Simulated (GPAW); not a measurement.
Crystal: SnTe.

```xyz
2
Lattice="0.0000 3.1509 3.1509 3.1509 0.0000 3.1509 3.1509 3.1509 0.0000" Properties=species:S:1:pos:R:3 pbc="T T T"
Te    3.1509    3.1509    3.1509
Sn    0.0000    0.0000    0.0000
```

```yaml
Program: GPAW 26.7.0
Task: relaxation of cell and atoms
Functional: PBE
Potentials_or_basis: GPAW PAW data sets (gpaw-data 1.2.1)
Cutoff: 600 eV
Basis: pw
k_mesh: 7 × 7 × 7
Occupations: fermi-dirac, width 0.05 eV
Spin: no spin polarisation
```

At the start: pressure 1.9 GPa; volume 31.28 Å³/atom.

Q: Where does the relaxation end?

A: Over 4 steps the energy falls by 8.3 meV/atom and the volume is 32.68 Å³/atom (+4.5 %); space group Fm-3m (No. 225, to 0.05 Å).

The path:
```csv
step,energy change (eV),largest force (eV/Å),pressure (GPa),volume (Å³)
1,0.0000,0.0000,1.95,62.56
2,-0.0056,0.0000,1.56,63.07
3,-0.0166,0.0000,0.07,65.24
4,-0.0166,0.0000,0.00,65.36
```

Final structure:
```
Te Sn
1.0
     0.00000    3.19708    3.19708
     3.19708    0.00000    3.19708
     3.19708    3.19708    0.00000
Te Sn
1 1
Direct
  0.50000 0.50000 0.50000
  0.00000 0.00000 0.00000
```

Caveat: the real-space grid changes only in steps as the cell moves.

Cost: the PBE cell relaxation behind this (2 atoms in its input) needed 67 s of wall time on one thread of Arm Neoverse V1. The host was shared with other jobs, which can slow a run.
